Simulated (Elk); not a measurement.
The system is NaCl.

```
Cl Na
1.0
     0.00000    2.79406    2.79406
     2.79406    0.00000    2.79406
     2.79406    2.79406    0.00000
Cl Na
1 1
Direct
  0.50000 0.50000 0.50000
  0.00000 0.00000 0.00000
```

The cell is a database's computed one.

Base run:

| Item | Value |
| --- | --- |
| Program | Elk 11.2.3 (patched build) |
| Functional | PBE |
| Potentials or basis | APW+lo converged |
| rgkmax | 10 |
| k mesh | 8 × 8 × 8 |
| Occupations | fermi-dirac, width 0.05 eV |
| Spin | no spin polarisation |

Its results: band gap on the k mesh 5.22 eV, direct.

Question: The run is repeated on the same cell with these changes: functional from PBE to PBEsol. What comes out?

Answer: Band gap on the k mesh 5.04 eV, direct.

A k mesh can miss the band edges.

Not every run made on this cell is shown here.

Wall time of the runs with 2 atoms in the input: PBE single point, 33 s; PBEsol single point, 34 s. They ran on 4 threads of Arm Neoverse V1. This isn't a like-for-like benchmark. The hosts were shared with other jobs, which can slow a run.
